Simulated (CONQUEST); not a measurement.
Crystal: P2Ru.

```
CELL_PARAMETERS angstrom
2.87090 0.00000 0.00000
0.00000 5.11690 0.00000
0.00000 0.00000 5.89150
ATOMIC_POSITIONS crystal
Ru 0.50000 0.50000 0.50000
Ru 0.00000 0.00000 0.00000
P 0.50000 0.33830 0.87270
P 0.50000 0.66170 0.12730
P 0.00000 0.83830 0.62730
P 0.00000 0.16170 0.37270
```

Base run:

```yaml
Program: CONQUEST 1.3
Functional: PBE
Potentials_or_basis: PseudoDojo NC PBE, SZP, grid cutoff 120 Ha
k_mesh: 7 × 4 × 4
Occupations: fermi-dirac, width 0.05 eV
Spin: no spin polarisation
```

Its results: band gap on the k mesh 0.56 eV, indirect (least direct gap 1.05 eV); pressure 11.2 GPa; largest force 0.424 eV/Å.

**Question.** After a change of settings the same cell gave: band gap on the k mesh 0.47 eV, indirect (least direct gap 0.99 eV); pressure 11.2 GPa; largest force 0.419 eV/Å. Which change was it?
A. k mesh from 7 × 4 × 4 to 8 × 5 × 4
B. k mesh from 7 × 4 × 4 to 5 × 3 × 3
C. k mesh from 7 × 4 × 4 to 9 × 5 × 5

**Answer.** A.

Caveats: the atomic basis is small; an odd mesh through Γ misses points on the zone boundary, where band edges often lie; the basis of atomic orbitals isn't converged, which shifts pressures, moduli and gaps.

Timing: 5 timed runs behind this (PBE single point) took 1.7 to 4.3 min of wall time each (median 2.4 min), on one thread of AMD EPYC (Zen 3). Launch command: `OMP_NUM_THREADS=1 Conquest`. The hosts were shared, so the times are rough.
